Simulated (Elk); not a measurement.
# AlP under changes of volume

One of the cells (20.246 Å³/atom); the others are scaled copies at fixed shape and fractional positions:

```xyz
2
Lattice="0.0000 2.7255 2.7255 2.7255 0.0000 2.7255 2.7255 2.7255 0.0000" Properties=species:S:1:pos:R:3 pbc="T T T"
P     4.0882    4.0882    4.0882
Al    0.0000    0.0000    0.0000
```

| Property | Result |
| --- | --- |
| Program | Elk 11.2.3 (patched build) |
| Functional | PBE |
| Potentials or basis | APW+lo converged |
| rgkmax | 10 |
| k mesh | 8 × 8 × 8 |
| Occupations | fermi-dirac, width 0.05 eV |
| Spin | no spin polarisation |

```csv
volume (Å³/atom),energy over the lowest point (meV/atom),gap on the mesh (eV)
19.031,48.86,1.44
19.436,28.59,1.49
19.841,14.09,1.53
20.246,4.81,1.57
20.651,?,?
21.056,0.00,1.65
21.461,3.60,1.68
```

Task: What does the run at 20.651 Å³/atom give?

Result: Energy over the lowest point 0.27 meV/atom; gap on the mesh 1.61 eV.

Worked out: A Birch-Murnaghan fit of order 3 (a polynomial in V^(-2/3)) to the other rows has its minimum at 20.88 Å³/atom with B0 = V·E''(V) = 82 GPa and B' = 4.1. It gives 0.27 meV/atom at 20.651 Å³/atom, against the run's 0.27. A straight line through the other rows of the gap, of slope 2 eV per unit of ln V, gives 1.61 eV, against the run's 1.61.

Energies are extrapolated to zero smearing.

Caveats: some core charge leaks from the spheres.

A mesh can miss the band edges.

Timing: 7 timed runs behind this (PBE equation of state; inputs of 2 atoms) took 77 to 94 s of wall time each (median 85 s), on 4 threads of Arm Neoverse V1. Launch command: `OMP_NUM_THREADS=4 elk`. The hosts were shared, so the times are rough.
